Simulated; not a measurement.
# SnPt (P6_3/mmc): further runs

The runs below take SnPt through relaxation of cell and atoms, with r2SCAN.

Program: an electronic-structure code. These are calculated values, not measurements. Logs are shortened: lines on timing, memory, paths and dates and some standing lists are left out, and cuts for length are marked.

### Step 1. The structure

It takes space group P6_3/mmc (No. 194, hexagonal). Conventional cell: a = 4.101 Å, b = 4.101 Å, c = 5.441 Å, α = 90.00°, β = 90.00°, γ = 120.00°. Pt (site symmetry -3m) is surrounded by 2 Pt at 2.72 Å and 6 Sn at 2.73 Å. Sn (site symmetry -6m2) has 6 Pt at 2.73 Å as nearest neighbours.

### Step 2. Relaxation of cell and atoms, r2SCAN, target pressure 10 GPa, at which the enthalpy is minimised

Contents of input.yaml:

```yaml
crystal:
  lattice:
    - [4.1014, 0.0, 0.0]
    - [-2.0507, 3.5519165911, 0.0]
    - [0.0, 0.0, 5.4405]
  atoms:
    - { symbol: Pt, position: [0.0, 0.0, 0.5] }
    - { symbol: Pt, position: [0.0, 0.0, 0.0] }
    - { symbol: Sn, position: [0.6666666667, 0.3333333333, 0.75] }
    - { symbol: Sn, position: [0.3333333333, 0.6666666667, 0.25] }
hamiltonian:
  xc: r2scan
  pseudopotentials: { kind: paw }
kpoints:
  mp_grid: { grid: [8, 8, 5] }
scf:
  occupations: { method: fermi_dirac, width: 0.05 }
output:
  forces: true
  stress: true
  eigenvalues: true
  write_density: true
  write_potential: true
  elf: true
  volumetric_format: npy
relax:
  f_tol: 0.01
  max_steps: 40
  cell: { stress_tol: 0.05, p_target: 10.0 }
```

Potentials or basis: built-in PAW.

On the command line:

```sh
$ dft run input.yaml --threads 2 --pin off --max-ram 5632MiB --backend cpu --events-out ev --progress --plain --runs-dir out
```

What it wrote:

```text
Warning: RAYON_NUM_THREADS=2 ignored (pool sized by the plan → 2); use --threads N
Engine: dft, aarch64-unknown-linux-gnu
Pseudopotentials: kind: paw
Pseudopotential: Pt, paw, valence charge 18, recommended cutoff 500 eV (meta_gga), Pt.paw
Pseudopotential: Sn, paw, valence charge 14, recommended cutoff 500 eV (meta_gga), Sn.paw
Functional definition: r2SCAN
  parameter k0 = 0.174
  parameter k1 = 0.065
  parameter a1 = 4.9479
  exchange = r2scan_x(k0 = k0, k1 = k1, a1 = a1)
  correlation = r2scan_c
Crystal: 4 atoms, lattice volume = 79.256 Å³
Basis set: ecut = 500 eV, 2041 PW (Γ), exchange–correlation on 120×120×160 points (64 copies of the dense FFT grid, shifted against one another)
Bands: 39, of which v1, the nominal top of the filled ones, is band 32 counted from 1 (31 counted from 0)
Symmetry: 24 space group operations
Space group: P63/mmc (ITA 194), of the structure as read, at distance tolerance 4.3e-5 Å
k-points: 30 of 320
Non-local potential: Pt, projectors of the file, l = 0: 3, l = 1: 2, l = 2: 2, l = 3: 1
Non-local potential: Sn, projectors of the file, l = 0: 2, l = 1: 2, l = 2: 2, l = 3: 2
PAW form: soft (Blöchl's): semilocal exchange-correlation on the pseudo side does not see the compensation charge
PAW frozen core: Pt, regenerated for the run's functional (the file was generated under x = pbe(κ = 0.804, μ = 0.2195149727645171), c = pbe(β = 0.06672455060314922))
PAW frozen core: Sn, regenerated for the run's functional (the file was generated under x = pbe(κ = 0.804, μ = 0.2195149727645171), c = pbe(β = 0.06672455060314922))
PAW one-centre angular grid: Pt, 590 points (default); XC on 160 Gauss nodes
PAW one-centre angular grid: Sn, 590 points (default); XC on 249 of its mesh's 2787 points in the sphere
Initial density: superposition of atomic densities (neutral atoms: chi_scale 0, normalization atom), corrected by the library's trained network
Initial wavefunctions: pseudopotential atomic-orbital guess
Functional: x = r2scan, c = r2scan; τ floored in thin density (d = 2e-4 eV/Å³)
SCF iter   1: F=—  HF=-37153.273066 eV  |F-HF|=—  |Δ(HF+E_count)|=         —  Δρ=1.07e-2  dr2=1.12e-1  dr2_τ=4.85e-2  ethr=1.77e-3  ⟨swp⟩=6.6  Hψ=4778  notcnv=0  defer=1
preconditioner: auto → LDOS  [insulator: Δε(μ)=0.178 eV  Ē_g=16.598 eV  σ=0.050 eV  W_gap=0.64  n_scr=22 (ndim 8)  ℏωp=28.9 eV  f_vac=0.011  D(μ)=0.86/eV (n_scr^D=2)  ε∞_Penn≈4.0  β→1.0]
SCF iter   2: F=—  HF=-37153.306659 eV  |F-HF|=—  |Δ(HF+E_count)|=   3.36e-2  Δρ=1.05e-2  dr2=1.10e-1  dr2_τ=2.00e-2  ethr=1.75e-4  ⟨swp⟩=2.5  Hψ=2490  notcnv=0  defer=45
SCF iter   3: F=—  HF=-37153.281842 eV  |F-HF|=—  |Δ(HF+E_count)|=   2.48e-2  Δρ=1.26e-3  dr2=1.57e-3  dr2_τ=2.36e-4  ethr=1.72e-4  ⟨swp⟩=2.0  Hψ=1657  notcnv=0  defer=45
SCF iter   4: F=—  HF=-37153.281525 eV  |F-HF|=—  |Δ(HF+E_count)|=   3.16e-4  Δρ=1.76e-4  dr2=1.74e-5  dr2_τ=8.99e-7  ethr=2.45e-6  ⟨swp⟩=2.0  Hψ=1616  notcnv=0  defer=45
SCF iter   5: F=—  HF=-37153.281524 eV  |F-HF|=—  |Δ(HF+E_count)|=   1.84e-6  Δρ=4.81e-5  dr2=1.94e-6  dr2_τ=8.92e-8  ethr=2.72e-8  ⟨swp⟩=2.0  Hψ=1809  notcnv=0  defer=45
SCF iter   6: F=-37153.281523 eV  HF=-37153.281523 eV  |F-HF|=2.10e-8  |Δ(HF+E_count)|=   5.60e-7  Δρ=8.55e-6  dr2=3.71e-8  dr2_τ=2.25e-9  ethr=1.56e-10  ⟨swp⟩=12.5  Hψ=9240  notcnv=0
SCF 1 converged in 6 iterations: F = -37153.281523 eV  dr2 = 3.71e-8
relax step   1: F+E_penalty+E_count = -37153.28152305 eV  Δ(F+E_penalty+E_count) = +0.000e0 eV  max|allowed force component| = 9.252e-18 eV/Å  Δτ_max = 0.0000 Å  P = +3.671 GPa  Ω = 79.256 Å³  (6 SCF iters, dr2 threshold 1.00e-7 eV, accepted)
[... 22 lines left out ...]
relax step   4: F+E_penalty+E_count = -37153.16686082 eV  Δ(F+E_penalty+E_count) = +2.270e-2 eV  max|allowed force component| = 2.313e-17 eV/Å  Δτ_max = 0.0000 Å  P = +9.990 GPa  Ω = 76.507 Å³  energy of the carried Pulay correction = +5.804e-4 eV  (5 SCF iters, dr2 threshold 4.00e-7 eV, accepted)
[... 9 lines left out ...]
relax step   5: F+E_penalty+E_count = -37153.16632625 eV  Δ(F+E_penalty+E_count) = +5.346e-4 eV  max|allowed force component| = 2.313e-17 eV/Å  Δτ_max = 0.0000 Å  P = +9.984 GPa  Ω = 76.507 Å³  stress off target by 3.63e-2 GPa  SCF on the basis re-selected at this cell (its energy is not comparable with the rows above)  (5 SCF iters)
basis re-selected at this cell: Δ(F+E_penalty+E_count) = +5.346e-4 eV, ΔP = -0.005 GPa vs the last step (what re-selecting the basis moved, of the pressure what is left beyond the Pulay correction that the steps carried, after the strain that the cell walked since its last selection, with what the two solves' SCF thresholds leave and, on support functions, any second-order correction that the steps lacked; it is no measure of the basis error at this ecutwfc). This SCF's stress stands 3.63e-2 GPa from its target on what of the cell is left free (relax.cell.stress_tol is 5.00e-2 GPa) and its largest allowed force component is 2.31e-17 eV/Å (relax.f_tol is 1.00e-2 eV/Å): within both
SCF converged after 5 iterations
Free energy (F): -37153.166326 eV
Harris-Foulkes:  -37153.166326 eV  (|F-HF|=7.28e-12)
Internal energy: -37153.159811 eV  (E = F + TS)
E sigma→0 (E₀):  -37153.163069 eV
Entropy (-TS):   -0.006515 eV (-1.629 meV/atom)
Fermi energy:    17.217863 eV
--- Per-component energies (eV) ---
  E_band       = -539.841590
  E_kinetic    = 1660.960066
  E_local      = -5309.174604  (includes V_loc(G=0)·N_el)
  E_nonlocal   = 338.827441
  E_hartree    = 2469.960647
  E_xc         = -1253.024579
  E_vxc        = -890.657210  (∫ρ·V_xc dr)
  E_paw        = -27286.919526  (= ΣΔE_a)
  E_vpaw       = -1337.033767  (= ΣTr[D̂ρ^β])
  E_aug_tail   = 0.000294  (compensation charges beyond the density's cutoff)
  E_vtau       = 57.315038  (kinetic-family band-sum trace: ∫τ·v_τ [+ j·A + Jᵃ·Aᵃ] dr)
  E_ewald      = -7774.797200
  E_core_change = 1.007651  (= ΣΔE_core)
  E_smearing   = -0.006515  (= −TS)
  E_closure    = 0.000000  (closes the sum)
  Σ components = -37153.166326   (vs F -37153.166326, Δ=0.00e0)
--- Forces (eV/Å), atoms counted from 1 ---
  atom   1  Pt     0.00000000     0.00000000     0.00000000
  atom   2  Pt     0.00000000    -0.00000000     0.00000000
  atom   3  Sn    -0.00000000     0.00000000    -0.00000000
  atom   4  Sn     0.00000000    -0.00000000     0.00000000
  max |Σ_I F_I| component: 1.05e-30 eV/Å
--- Stress (GPa, compression-positive) ---
        9.963706      -0.000000      -0.000000
        0.000000       9.963706       0.000000
       -0.000000       0.000000      10.026009
  P = ⅓ Tr σ = 9.9845 GPa (99.845 kbar)
--- Band table (eV; the first three rows and the last of 30) ---
  k-point 0: bands = ["-83.7885", "-83.7689", "-37.7108", "-37.4161", "-37.4161", "-37.3786", "-37.3786", "-37.3377", "-5.2672", "-5.2672", "-5.2079", "-5.2079", "-5.1922", "-5.1822", "-5.1822", "-5.1740", "-5.1468", "-5.1468", "4.9212", "10.3326", "10.4674", "10.9398", "11.2236", "11.2236", "12.4748", "12.4748", "13.5181", "13.5181", "14.9444", "14.9444", "18.5359", "19.0808", "19.0808", "21.4394", "22.4477", "23.0397", "23.0397", "24.0088", "24.3093"]
[... 3 lines left out ...]
--- Relaxed structure (4 steps of the walk, 3 accepted, 1 SCFs on fresh bases) ---
  F+E_penalty+E_count = -37153.16632625 eV   max|allowed force component| = 2.313e-17 eV/Å   (the final SCF, on the basis selected at the relaxed cell)
  cell:  # Å, volume = 76.5071 Å³
    - [4.047766317940686, -1.2760027970325039e-51, -2.451885107728766e-34]
    - [-2.023883158970343, 3.505468459919633, -1.446818499656511e-18]
    - [-3.2524213508956956e-34, -2.2161038542191773e-18, 5.391879652514619]
  atoms:
    - { symbol: Pt, position: [-4.81482486096809e-35, -4.81482486096809e-35, 0.5] }
    - { symbol: Pt, position: [-2.671611971121491e-35, 9.178249496222985e-36, 2.897817305224548e-70] }
    - { symbol: Sn, position: [0.6666666666666667, 0.33333333333333337, 0.75] }
    - { symbol: Sn, position: [0.33333333333333337, 0.6666666666666667, 0.25] }
```

Run time: 35 s. Hardware: 2 threads of Arm Neoverse V2, shared host; peak memory 0.58 GiB.

Results:

```
Free energy                                            : -37153.1663 eV
Relaxed volume                                         : 19.13 Å³/atom
Relaxed cell                                           : a = 4.048 Å, b = 4.048 Å, c = 5.392 Å, α = 90.00°, β = 90.00°, γ = 120.00°
Space group after relaxing (to 0.05 Å)                 : P6_3/mmc (No. 194)
Energy change on relaxing (the enthalpy is what falls) : +28.8 meV/atom
Ionic steps                                            : 4
Pressure after relaxing                                : 10.0 GPa
Band gap on the k mesh                                 : none (metal or under the smearing width)
```

Step by step:
| step | energy change (eV) | largest force (eV/Å) | volume (Å³) |
| --- | --- | --- | --- |
| 1 | 0.0000 | 0.0000 | 79.26 |
| 2 | 0.0920 | 0.0000 | 76.89 |
| 3 | 0.1147 | 0.0000 | 76.51 |
| 4 | 0.1152 | 0.0000 | 76.51 |

Final structure:
```cif
data_structure
_symmetry_space_group_name_H-M 'P 1'
_symmetry_Int_Tables_number 1
_cell_length_a 4.0478
_cell_length_b 4.0478
_cell_length_c 5.3919
_cell_angle_alpha 90.000
_cell_angle_beta 90.000
_cell_angle_gamma 120.000
_cell_volume 76.51
loop_
_atom_site_label
_atom_site_type_symbol
_atom_site_fract_x
_atom_site_fract_y
_atom_site_fract_z
_atom_site_occupancy
Pt1 Pt 0.00000 0.00000 0.50000 1
Pt2 Pt 0.00000 0.00000 0.00000 1
Sn1 Sn 0.66667 0.33333 0.75000 1
Sn2 Sn 0.33333 0.66667 0.25000 1
```

Caveat: the plane-wave basis is chosen anew once the cell has moved, so the energies of steps on either side of that aren't comparable; the PAW data sets come from PBE, with cores solved anew for the run's functional, which leaves a small shift of forces and pressure. The run has no spin-orbit coupling, so splittings on Pt are missing.

### Step 3. Relaxation of cell and atoms, r2SCAN, target pressure 20 GPa, at which the enthalpy is minimised

input.yaml, as its differences from that of step 2:

```diff
@@ -21,6 +21,2 @@
   eigenvalues: true
-  write_density: true
-  write_potential: true
-  elf: true
-  volumetric_format: npy
 relax:
@@ -28,2 +24,2 @@
   max_steps: 40
-  cell: { stress_tol: 0.05, p_target: 10.0 }
+  cell: { stress_tol: 0.05, p_target: 20.0 }
```

Potentials or basis: built-in PAW.

On the command line:

```sh
$ dft run input.yaml --threads 2 --pin off --max-ram 5632MiB --backend cpu --events-out ev --progress --plain --runs-dir out
```

Wall time 32 s (2 threads of Arm Neoverse V2, shared host); peak memory 0.57 GiB.

The run converged. Its results:

```
Free energy                                            : -37152.8495 eV
Relaxed volume                                         : 18.27 Å³/atom
Relaxed cell                                           : a = 3.978 Å, b = 3.978 Å, c = 5.330 Å, α = 90.00°, β = 90.00°, γ = 120.00°
Space group after relaxing (to 0.05 Å)                 : P6_3/mmc (No. 194)
Energy change on relaxing (the enthalpy is what falls) : +108.0 meV/atom
Ionic steps                                            : 5
Pressure after relaxing                                : 20.0 GPa
Band gap on the k mesh                                 : none (metal or under the smearing width)
```

The path:
```csv
step,energy change (eV),largest force (eV/Å),volume (Å³)
1,0.0000,0.0000,79.26
2,1.2654,0.0000,68.44
3,0.3505,0.0000,73.75
4,0.4309,0.0000,73.07
5,0.4320,0.0000,73.07
```

Final structure:
```
Pt Sn
1.0
     3.97846    0.00000    0.00000
    -1.98923    3.44544    0.00000
     0.00000    0.00000    5.33048
Pt Sn
2 2
Cartesian
  0.0000 0.0000 2.6652
  0.0000 0.0000 0.0000
  1.9892 1.1485 3.9979
  0.0000 2.2970 1.3326
```

Levels at points of the mesh, in eV from the Fermi level:
```tsv
k point	band 30	band 31	band 32	band 33	band 34	band 35
(0.00, 0.00, 0.00)	-2.44	1.37	1.94	1.94	4.29	5.38
(0.00, -0.50, 0.00)	-2.42	-2.40	-2.31	-1.81	1.73	3.01
```

Caveat: the plane-wave basis is chosen anew once the cell has moved, so the energies of steps on either side of that aren't comparable; the PAW data sets come from PBE, with cores solved anew for the run's functional, which leaves a small shift of forces and pressure. Spin-orbit coupling is left out, which matters for the levels of Pt.

### Step 4. Relaxation of cell and atoms, r2SCAN, target pressure 30 GPa, at which the enthalpy is minimised

input.yaml, as its differences from that of step 3:

```diff
@@ -21,2 +21,6 @@
   eigenvalues: true
+  write_density: true
+  write_potential: true
+  elf: true
+  volumetric_format: npy
 relax:
@@ -24,2 +28,2 @@
   max_steps: 40
-  cell: { stress_tol: 0.05, p_target: 20.0 }
+  cell: { stress_tol: 0.05, p_target: 30.0 }
```

On the command line:

```sh
$ dft run input.yaml --threads 2 --pin off --max-ram 5632MiB --backend cpu --events-out ev --progress --plain --runs-dir out
```

Run time: 32 s. Hardware: 2 threads of Arm Neoverse V2, shared host; peak memory 0.58 GiB.

The run converged. Its results:

```yaml
Free_energy: -37152.4257 eV
Relaxed_volume: 17.58 Å³/atom
Relaxed_cell: a = 3.922 Å, b = 3.922 Å, c = 5.281 Å, α = 90.00°, β = 90.00°, γ = 120.00°
Space_group_after_relaxing_to_0.05_Å: P6_3/mmc (No. 194)
Energy_change_on_relaxing_the_enthalpy_is_what_falls: +214.0 meV/atom
Ionic_steps: 5
Pressure_after_relaxing: 30.0 GPa
Band_gap_on_the_k_mesh: none (metal or under the smearing width)
```

Step by step:
| step | energy change (eV) | largest force (eV/Å) | volume (Å³) |
| --- | --- | --- | --- |
| 1 | 0.0000 | 0.0000 | 79.26 |
| 2 | 1.3038 | 0.0000 | 68.29 |
| 3 | 0.7743 | 0.0000 | 70.77 |
| 4 | 0.8543 | 0.0000 | 70.33 |
| 5 | 0.8558 | 0.0000 | 70.33 |

Final structure:
```
Pt Sn
1.0
     3.92154    0.00000    0.00000
    -1.96077    3.39615    0.00000
     0.00000    0.00000    5.28090
Pt Sn
2 2
Direct
  0.00000 0.00000 0.50000
  0.00000 0.00000 0.00000
  0.66667 0.33333 0.75000
  0.33333 0.66667 0.25000
```

Levels at points of the mesh, in eV from the Fermi level:
```
            k point  band 30  band 31  band 32  band 33  band 34  band 35
 (0.00, 0.00, 0.00)    -2.58     1.41     2.02     2.02     4.34     5.49
(0.00, -0.50, 0.00)    -2.58    -2.54    -2.49    -1.91     1.97     3.11
```

Caveat: the plane-wave basis is chosen anew once the cell has moved, so the energies of steps on either side of that aren't comparable; the PAW data sets come from PBE, with cores solved anew for the run's functional, which leaves a small shift of forces and pressure. Spin-orbit coupling is left out, which matters for the levels of Pt.

### Step 5. The runs side by side

| cell | target pressure (GPa) | gap on the mesh (eV) | pressure (GPa) |
| --- | --- | --- | --- |
| relaxed to 10 GPa | 10 | none | 10.0 |
| relaxed to 20 GPa | 20 | none | 20.0 |
| relaxed to 30 GPa | 30 | none | 30.0 |

Alike in all rows: task relaxation of cell and atoms; level r2SCAN; potentials or basis built-in PAW; no spin polarisation; k mesh 8 × 8 × 5; cutoff (eV) 500; smearing fermi-dirac 0.05 eV.

Caveats: the plane-wave basis is chosen anew once the cell has moved, so the energies of steps on either side of that aren't comparable; the PAW data sets come from PBE, with cores solved anew for the run's functional, which leaves a small shift of forces and pressure.

Absolute energies hang on the potentials; compare differences alone.
